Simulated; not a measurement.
CuO: the effect of functional

The system is CuO.

```xyz
4
Lattice="2.3446 -1.7134 0.0000 2.3446 1.7134 0.0000 -0.8605 0.0000 5.0594" Properties=species:S:1:pos:R:3 pbc="T T T"
Cu    1.1723    0.8457    0.0000
Cu    0.7420   -0.8457    2.5297
O     2.0724   -0.2841    1.2836
O     1.6421    0.2841    3.8133
```

Alike in all runs:

| Quantity | Value |
| --- | --- |
| Program | unnamed code |
| Potentials or basis | built-in PAW |
| k mesh | 6 × 6 × 3 |
| Occupations | fermi-dirac, width 0.05 eV |
| Spin | no spin polarisation |

**Question.** One run gave: pressure 12.5 GPa; largest force 0.76 eV/Å. Which functional did it use?
A. r2SCAN
B. BLYP
C. RPBE
D. r2SCAN0
E. LDA

**Answer.** B.

```csv
functional,cutoff,pressure (GPa),largest force (eV/Å)
LDA,420 eV (not typed: the program's choice for these potentials),-9.5,0.77
PBE,420 eV (not typed: the program's choice for these potentials),5.8,0.74
PBEsol,420 eV (not typed: the program's choice for these potentials),-2.6,0.73
RPBE,420 eV (not typed: the program's choice for these potentials),11.3,0.77
revPBE,420 eV (not typed: the program's choice for these potentials),9.8,0.76
BLYP,420 eV (not typed: the program's choice for these potentials),12.5,0.76
r2SCAN,500 eV (not typed: the program's choice for these potentials),-1.2,0.71
HSE06,420 eV (not typed: the program's choice for these potentials),0.0,0.68
PBE0,420 eV (not typed: the program's choice for these potentials),-0.2,0.67
r2SCAN0,500 eV (not typed: the program's choice for these potentials),-4.3,0.65
```

Caveats: all runs use coarse meshes; the run has no spin polarisation; the PAW data sets come from PBE, with cores solved anew for the run's functional, which leaves a small shift of forces and pressure (some runs); the thresholds are loose for stress (some runs).

Timing: 10 timed runs behind this (inputs of 4 atoms) took 7.5 s to 5 min of wall time each (median 11 s), on 2 threads of Arm Neoverse V1. For example: PBE band structure, 7.5 s; RPBE band structure, 8.1 s; revPBE band structure, 11 s; LDA band structure, 11 s; PBE0 single point, 65 s; HSE06 band structure, 5 min. Launch command: `dft run input.yaml --threads 2 --pin off --max-ram 5632MiB --backend cpu --events-out ev --progress --plain --runs-dir out`. Each time covers all that its run computed. The hosts were shared with other jobs. The program was a development build.
